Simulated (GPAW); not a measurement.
The system is Y.

```xyz
2
Lattice="3.6474 0.0000 0.0000 -1.8237 3.1587 0.0000 0.0000 0.0000 5.7306" Properties=species:S:1:pos:R:3 pbc="T T T"
Y     1.8237    1.0529    4.2980
Y     0.0000    2.1058    1.4326
```

| Quantity | Value |
| --- | --- |
| Program | GPAW 26.7.0 |
| Task | relaxation of cell and atoms |
| Functional | LDA |
| Potentials or basis | the program's PAW data sets (release 1.2.1) made for this functional |
| Cutoff | 600 eV |
| Basis | pw |
| k mesh | 6 × 6 × 4 |
| Occupations | fermi-dirac, width 0.05 eV |
| Spin | no spin polarisation |

At the start: pressure -3.8 GPa; volume 33.01 Å³/atom.

Q: How do energy, volume and symmetry change on relaxing?

A: Over 6 steps the energy falls by 37.2 meV/atom and the volume is 30.01 Å³/atom (-9.1 %); space group P6_3/mmc (No. 194, to 0.05 Å).

Step by step:
| step | energy change (eV) | largest force (eV/Å) | pressure (GPa) | volume (Å³) |
| --- | --- | --- | --- | --- |
| 1 | 0.0000 | 0.0000 | -3.79 | 66.02 |
| 2 | -0.0237 | 0.0000 | -3.20 | 64.93 |
| 3 | -0.0740 | 0.0000 | 0.15 | 59.79 |
| 4 | -0.0742 | 0.0000 | 0.01 | 59.98 |
| 5 | -0.0742 | 0.0000 | 0.00 | 59.99 |
| 6 | -0.0744 | 0.0000 | -0.01 | 60.02 |

Final structure:
```
CELL_PARAMETERS angstrom
3.54755 0.00000 0.00000
-1.77378 3.07227 0.00000
0.00000 0.00000 5.50692
ATOMIC_POSITIONS crystal
Y 0.66667 0.33333 0.75000
Y 0.33333 0.66667 0.25000
```

Caveat: the real-space grid changes only in steps as the cell moves.

Time and hardware: the LDA cell relaxation behind this (2 atoms in its input) took 96 s of wall time on one thread of Arm Neoverse V2. The host was shared, so the time is rough.
